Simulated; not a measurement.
The geometry is COD entry 9008711, unchecked; take it as a test cell. It differs from other determinations.

ScAs: DFT, LDA, all-electron LAPW, scalar-relativistic.

Command: `dft run input.yaml --threads 1 --pin off --max-ram 3072MiB --backend cpu --events-out ev --progress --plain --runs-dir out` The run took 23 s on 1 thread of Arm Neoverse V2, with other jobs on the host, peak memory 0.33 GiB.

```yaml
crystal:
  lattice:
    - [0.0, 2.7435, 2.7435]
    - [2.7435, 0.0, 2.7435]
    - [2.7435, 2.7435, 0.0]
  atoms:
    - { symbol: Sc, position: [0.0, 0.0, 0.0] }
    - { symbol: As, position: [0.5, 0.5, 0.5] }
kpoints:
  mp_grid: { grid: [10, 10, 10] }
  band_path:
    path:
      - [0.0, 0.0, 0.0]
      - [0.5, 0.0, 0.5]
      - [0.625, 0.25, 0.625]
      - [0.375, 0.375, 0.75]
      - [0.0, 0.0, 0.0]
      - [0.5, 0.5, 0.5]
      - [0.5, 0.25, 0.75]
      - [0.5, 0.0, 0.5]
    npoints: 14
scf:
  occupations: { method: fermi_dirac, width: 0.03 }
hamiltonian:
  xc: lda
  pseudopotentials: { kind: all_electron, lapw: { basis_error: 0.0005 } }
output:
  forces: true
  stress: true
  eigenvalues: true
  fatbands: true
  populations: true
  dos: { projected: true, de: 0.2, e_range: [-14, 8] }
```

Output:

```
Sc: projections on atomic orbitals take those of the free atom 1s2 2s2 2p6 3s2 3p6 3d1 4s2, of charge +0.00 (hamiltonian.pseudopotentials.projection_atoms)
As: projections on atomic orbitals take those of the free atom 1s2 2s2 2p6 3s2 3p6 3d10 4s2 4p3, of charge +0.00 (hamiltonian.pseudopotentials.projection_atoms)
LAPW: plane waves up to 8.094 Å⁻¹, error target 5.0e-4 eV per atom; small_component_spin mean_spin; Sc in spheres of 1.375 Å, 11 of its electrons in bands, Dirac shells []; As in spheres of 1.369 Å, 23 of its electrons in bands, Dirac shells []
Engine: dft
Pseudopotentials: kind: all_electron
Pseudopotential: Sc, LAPW, valence charge 11, Koelling and Harmon's equation, gaussian nucleus
Pseudopotential: As, LAPW, valence charge 23, Koelling and Harmon's equation, gaussian nucleus
Functional definition: SPW92
  exchange = slater_x
  correlation = pw_c
Crystal: 2 atoms, lattice volume = 41.300 Å³
Basis set: ecut = 249.62523781825013 eV, 339 PW (Γ), exchange–correlation at level 2
Bands: 21, of which v1, the nominal top of the filled ones, is band 17 counted from 1 (16 counted from 0)
Symmetry: 48 space group operations
Space group: Fm-3m (ITA 225), of the structure as read, at distance tolerance 3.5e-5 Å
k-points: 47 of 1000
Non-local potential: Sc, projectors of the file, none
Non-local potential: As, projectors of the file, none
Initial density: superposition of atomic densities (chi_scale 0.1, normalization cell, long waves kept (reshape's long-wave potential 0.00 eV rms))
Initial wavefunctions: plane waves of lowest kinetic energy (no species holds an atomic orbital)
Functional: x = slater, c = lda
iter 1 solved again at ethr=2.48e-3 eV; its pass at ethr=1.00e-1 eV (dr2=8.44e-1 eV) is discarded
SCF iter   1: F=—  HF=-82193.592588 eV  |F-HF|=—  |Δ(HF+E_count)|=         —  Δρ=3.33e-2  dr2=8.45e-1  ethr=2.48e-3  ⟨swp⟩=2.0  Hψ=6497  notcnv=0
preconditioner: auto → none  [insulator: Δε(μ)=0.251 eV  Ē_g=7.430 eV  σ=0.030 eV  W_gap=0.67  n_scr=14 (ndim 8)  ℏωp=16.3 eV  f_vac=0.000  D(μ)=0.30/eV (n_scr^D=0)  ε∞_Penn≈5.8]
SCF iter   2: F=—  HF=-82193.443650 eV  |F-HF|=—  |Δ(HF+E_count)|=   1.49e-1  Δρ=1.63e-2  dr2=1.87e-1  ethr=2.48e-3  ⟨swp⟩=3.0  Hψ=3411  notcnv=0
SCF iter   3: F=—  HF=-82193.309235 eV  |F-HF|=—  |Δ(HF+E_count)|=   1.34e-1  Δρ=7.48e-3  dr2=3.25e-2  ethr=5.49e-4  ⟨swp⟩=3.0  Hψ=3313  notcnv=0
iter 4 solved again at ethr=1.38e-6 eV; its pass at ethr=9.57e-5 eV (dr2=4.69e-4 eV) is discarded
SCF iter   4: F=—  HF=-82193.304315 eV  |F-HF|=—  |Δ(HF+E_count)|=         —  Δρ=1.31e-3  dr2=4.69e-4  ethr=1.38e-6  ⟨swp⟩=2.0  Hψ=5208  notcnv=0
the basis was enlarged: its passes take 78.5 KiB over the memory plan, 1 of 1 planned eigensolver slots
SCF iter   5: F=—  HF=-82193.304067 eV  |F-HF|=—  |Δ(HF+E_count)|=   2.48e-4  Δρ=2.93e-4  dr2=4.25e-5  ethr=1.38e-6  ⟨swp⟩=2.0  Hψ=2995  notcnv=0
SCF iter   6: F=—  HF=-82193.304035 eV  |F-HF|=—  |Δ(HF+E_count)|=   3.23e-5  Δρ=5.60e-5  dr2=1.45e-6  ethr=1.25e-7  ⟨swp⟩=2.1  Hψ=3007  notcnv=0
SCF iter   7: F=—  HF=-82193.304034 eV  |F-HF|=—  |Δ(HF+E_count)|=   1.36e-6  Δρ=1.45e-5  dr2=1.59e-7  ethr=4.25e-9  ⟨swp⟩=2.9  Hψ=3096  notcnv=0
SCF iter   8: F=-82193.304034 eV  HF=-82193.304034 eV  |F-HF|=4.46e-8  |Δ(HF+E_count)|=   9.45e-8  Δρ=4.93e-6  dr2=1.89e-8  ethr=4.67e-10  ⟨swp⟩=2.0  Hψ=2998  notcnv=0
SCF 1 converged in 8 iterations: F = -82193.304034 eV  dr2 = 1.89e-8
NSCF: frozen V_eff on 99 k-points
SCF converged after 8 iterations
Free energy (F): -82193.304034 eV
Harris-Foulkes:  -82193.304034 eV  (|F-HF|=4.46e-8)
Internal energy: -82193.302230 eV  (E = F + TS)
E sigma→0 (E₀):  -82193.303132 eV
Entropy (-TS):   -0.001804 eV (-0.902 meV/atom)
Fermi energy:    11.181506 eV
--- Per-component energies (eV) ---
  E_band       = -1398.870683
  E_kinetic    = 83704.939558
  E_xc         = -3215.510724
  E_electrostatic = -162682.731064  (all electrons and nuclei)
  E_smearing   = -0.001804  (= −TS)
  E_closure    = 0.000000  (closes the sum)
  E_atoms      = -82179.923733  (free atoms, spherical and without spin; not in F)
  Σ components = -82193.304034   (vs F -82193.304034, Δ=0.00e0)
  Basis errors (estimates in eV, not in F): energy 1.3e-4 per atom: plane waves 1.2e-4 (6.3e-5 summed), levels above the bands 4.9e-23, relativity 3.0e-9, radial functions 1.3e-5, core shells 6.5e-7; eigenvalues (radial functions only) 8.4e-7; not estimated: angular momenta, meshes, grids; target (lapw.basis_error) 5.0e-4; muffin-tin radii Sc 1.375 Å, As 1.369 Å
--- Forces (eV/Å), atoms counted from 1 ---
  atom   1  Sc     0.00000000     0.00000000     0.00000000
  atom   2  As     0.00000000    -0.00000000     0.00000000
  max |Σ_I F_I| component: 8.87e-31 eV/Å
--- Stress (GPa, compression-positive) ---
       -6.305155       0.000000      -0.000000
        0.000000      -6.305155      -0.000000
       -0.000000      -0.000000      -6.305155
  P = ⅓ Tr σ = -6.3052 GPa (-63.052 kbar)
--- Band table (eV; the first three rows and the last of 47) ---
  k-point 0: bands = ["-172.1037", "-116.0196", "-116.0196", "-116.0196", "-37.9632", "-23.5983", "-23.5983", "-23.5814", "-23.5814", "-23.5814", "-16.8362", "-16.8362", "-16.8362", "-0.4749", "12.0429", "12.0429", "12.0429", "12.0628", "12.0628", "12.0628", "12.5249"]
  k-point 1: bands = ["-172.1037", "-116.0196", "-116.0196", "-116.0196", "-37.9625", "-23.5985", "-23.5985", "-23.5814", "-23.5813", "-23.5813", "-16.8452", "-16.8365", "-16.8365", "-0.3585", "10.8037", "11.1832", "11.1832", "12.2381", "12.2381", "12.5972", "13.4403"]
  k-point 2: bands = ["-172.1037", "-116.0196", "-116.0196", "-116.0196", "-37.9606", "-23.5991", "-23.5991", "-23.5813", "-23.5809", "-23.5809", "-16.8688", "-16.8372", "-16.8372", "-0.0286", "9.2565", "10.3486", "10.3486", "12.5299", "12.5299", "12.8262", "14.6300"]
  k-point 46: bands = ["-172.1037", "-116.0196", "-116.0196", "-116.0196", "-37.9537", "-23.5990", "-23.5972", "-23.5811", "-23.5800", "-23.5786", "-16.8980", "-16.8836", "-16.8663", "1.1845", "7.9295", "8.4889", "8.8283", "12.8068", "13.5789", "13.8230", "13.9310"]
--- Löwdin populations: 2 sites ---
  site symbol       q [e]
     0     Sc     20.2945
     1     As     33.6498
  spilling = 0.001032 (of n_electrons = 54.000000)
```

populations.tsv:

```
# site	symbol	l	j	q
# orbitals = lowdin
# n_electrons = 54.000000
# spilling = 0.001032
# projection_atom_Sc: 1s2 2s2 2p6 3s2 3p6 3d1 4s2
# projection_atom_As: 1s2 2s2 2p6 3s2 3p6 3d10 4s2 4p3
0	Sc	0_1S	-	1.999980
0	Sc	0_2S	-	1.998966
0	Sc	0_3S	-	1.972688
0	Sc	0_4S	-	0.459883
0	Sc	1_2P	-	5.999967
0	Sc	1_3P	-	5.991943
0	Sc	2_3D	-	1.871043
1	As	0_1S	-	1.999990
1	As	0_2S	-	1.999562
1	As	0_3S	-	1.991150
1	As	0_4S	-	1.629757
1	As	1_2P	-	5.999988
1	As	1_3P	-	5.998169
1	As	1_4P	-	4.033374
1	As	2_3D	-	9.997803
```
